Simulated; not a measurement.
Starting structure of a cell relaxation (symmetry kept):

```
CELL_PARAMETERS angstrom
3.96629 0.00000 0.00000
0.00000 3.96629 0.00000
0.00000 0.00000 3.96629
ATOMIC_POSITIONS crystal
Mg 0.00000 0.00000 0.00000
Zn 0.50000 0.50000 0.00000
Zn 0.50000 0.00000 0.50000
Zn 0.00000 0.50000 0.50000
```

Theory: DFT PBE, scalar-relativistic, plane waves, PAW.

Cutoff 420 eV; k points 10×10×10 on the computed 4-atom cell (Γ-centred); Gaussian smearing, width 0.10 eV; no spin polarisation.

Q: What does it relax to?

A: The volume goes up by 0.87 Å³/atom to 16.47 Å³/atom, and the energy falls by 9.3 meV/atom. Final structure:
```cif
data_structure
_symmetry_space_group_name_H-M 'P 1'
_symmetry_Int_Tables_number 1
_cell_length_a 4.0384
_cell_length_b 4.0384
_cell_length_c 4.0384
_cell_angle_alpha 90.000
_cell_angle_beta 90.000
_cell_angle_gamma 90.000
_cell_volume 65.86
loop_
_atom_site_label
_atom_site_type_symbol
_atom_site_fract_x
_atom_site_fract_y
_atom_site_fract_z
_atom_site_occupancy
Mg1 Mg 0.00000 0.00000 0.00000 1
Zn1 Zn 0.50000 0.50000 0.00000 1
Zn2 Zn 0.50000 0.00000 0.50000 1
Zn3 Zn 0.00000 0.50000 0.50000 1
```

Cost: 1 run of about 0.99 core-minutes, on Arm Neoverse N1 (shared hosts).